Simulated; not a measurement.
**Cu3Pd: the effect of functional**

Crystal: Cu3Pd.

```xyz
4
Lattice="3.6970 0.0000 0.0000 0.0000 3.6970 0.0000 0.0000 0.0000 3.6590" Properties=species:S:1:pos:R:3 pbc="T T T"
Pd    0.0000    0.0000    0.0000
Cu    1.8485    1.8485    0.0000
Cu    1.8485    0.0000    1.8295
Cu    0.0000    1.8485    1.8295
```

Alike in all runs:

```yaml
Program: an electronic-structure code
Task: band structure
Potentials_or_basis: all-electron LAPW, scalar-relativistic
Basis_error_allowed: 0.002 eV/atom
k_mesh: 7 × 7 × 7
Occupations: fermi-dirac, width 0.05 eV
Spin: no spin polarisation
```

| functional | cutoff | pressure (GPa) |
| --- | --- | --- |
| PBEsol | 272 eV (chosen from the basis error) | -3.9 |
| LDA | 271 eV (chosen from the basis error) | ? |
| r2SCAN | 271 eV (chosen from the basis error) | -1.4 |

**Question.** What does the run with functional LDA give?

**Answer.** Pressure -10.0 GPa.

Wall-clock times with 4 atoms in the input: LDA band structure, 31 s; PBEsol band structure, 32 s; r2SCAN band structure, 35 s. They ran on 2 threads of Arm Neoverse V2. This isn't a like-for-like benchmark. The hosts were shared with other jobs. The program was a development build.
